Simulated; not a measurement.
A 6-atom cell of PdBr2 started from a crystallographic database, relaxed with r2SCAN+rVV10, was run under altered settings. All numbers are computed, without spin polarisation but where a row says otherwise.

```xyz
6
Lattice="6.4123 -1.9602 0.2998 6.4123 1.9602 0.2998 -1.5893 0.0000 6.3230" Properties=species:S:1:pos:R:3 pbc="T T T"
Pd    0.0000    0.0000    0.0000
Pd   -0.7947    0.0000    3.1615
Br    7.6346   -1.2236    2.2884
Br    4.3952   -1.2236    1.4727
Br    3.6006    1.2236    4.6342
Br    6.8400    1.2236    5.4499
```

The base run's other keys:
```yaml
kpoints:
  mp_grid: { grid: [4, 4, 2] }
hamiltonian:
  xc: hse06
scf:
  occupations: { method: fixed }
  n_extra_bands: 5
```

It takes 22 iterations with 3153 plane waves at 420 eV and 14 k points, and leaves a mean stress of +0.90 GPa. The gap over this mesh is 1.921 eV. It ran on 4 threads of Arm Neoverse N1 (shared host).

Outcomes, with energy and stress as changes against the base:

| setting | outcome | ΔF (meV/atom) | Δ mean stress (GPa) | gap on the mesh (eV) | iterations | wall time |
| --- | --- | --- | --- | --- | --- | --- |
| PBE hybrid, exx coeff 0.5, omega 0.5 1/Å | converged | – | -0.5 | 2.183 | 25 | 97 s |
| scf.exx.singularity: regularized | converged | -0.4 | 0.0 | 1.921 | 22 | 82 s |
| scf.occupations: methfessel_paxton 0.05 | converged | 0.0 | 0.0 | 1.921 | 22 | 83 s |

A dash marks a value that wasn't obtained or can't be compared. Stress is positive in compression. The base took 84 s. The base's mesh is coarse for a hybrid, so its own values aren't converged.

- PBE hybrid, exx coeff 0.5, omega 0.5 1/Å. That is 50 % exact exchange, screened with ω = 0.5 1/Å, against HSE06's 25 % screened at 0.208 1/Å. The mean stress moves by -0.5 GPa and the gap on the mesh by +0.262 eV (to 2.183). Totals of different functionals aren't comparable.

Within 1 meV an atom, 0.1 GPa and 0.005 eV of the base stay: scf.exx.singularity: regularized; scf.occupations: methfessel_paxton 0.05.

Spin-orbit coupling is left out.

The program warns that its thresholds are loose for a hybrid's stress.

The meshes of the hybrids are coarse, so their gaps aren't converged to the digits shown.
